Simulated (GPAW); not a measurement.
Crystal: WC (Qusongite).

```xyz
2
Lattice="2.9065 0.0000 0.0000 -1.4532 2.5171 0.0000 0.0000 0.0000 2.8366" Properties=species:S:1:pos:R:3 pbc="T T T"
W     0.0000    0.0000    0.0000
C     1.4533    0.8390    1.4183
```

```yaml
Program: GPAW 26.7.0
Task: relaxation of cell and atoms
Functional: PBEsol
Dispersion: D4
Potentials_or_basis: PAW data sets generated in the run's folder for this functional
Cutoff: 800 eV
Basis: pw
k_mesh: 9 × 9 × 8
Occupations: fermi-dirac, width 0.05 eV
Spin: no spin polarisation
```

At the start: pressure -7.9 GPa; volume 10.38 Å³/atom.

**Question.** Where does the relaxation end?

**Answer.** Over 3 steps the energy falls by 4.8 meV/atom and the volume is 10.17 Å³/atom (-2.0 %); space group P-6m2 (No. 187, to 0.05 Å).

Step by step:
| step | energy change (eV) | largest force (eV/Å) | pressure (GPa) | volume (Å³) |
| --- | --- | --- | --- | --- |
| 1 | 0.0000 | 0.0000 | -7.92 | 20.75 |
| 2 | -0.0079 | 0.0000 | -3.55 | 20.53 |
| 3 | -0.0096 | 0.0000 | 0.06 | 20.35 |

Final structure:
```
W C
1.0
     2.88837    0.00000    0.00000
    -1.44419    2.50140    0.00000
     0.00000    0.00000    2.81623
W C
1 1
Direct
  0.00000 0.00000 0.00000
  0.66667 0.33333 0.50000
```

Caveat: the real-space grid changes only in steps as the cell moves; pairwise dispersion overbinds metals, which lowers pressure and volume.

The PBEsol+D4 cell relaxation behind this (2 atoms in its input) needed 99 s on one thread of Arm Neoverse V1. The host was shared, so the time is rough.
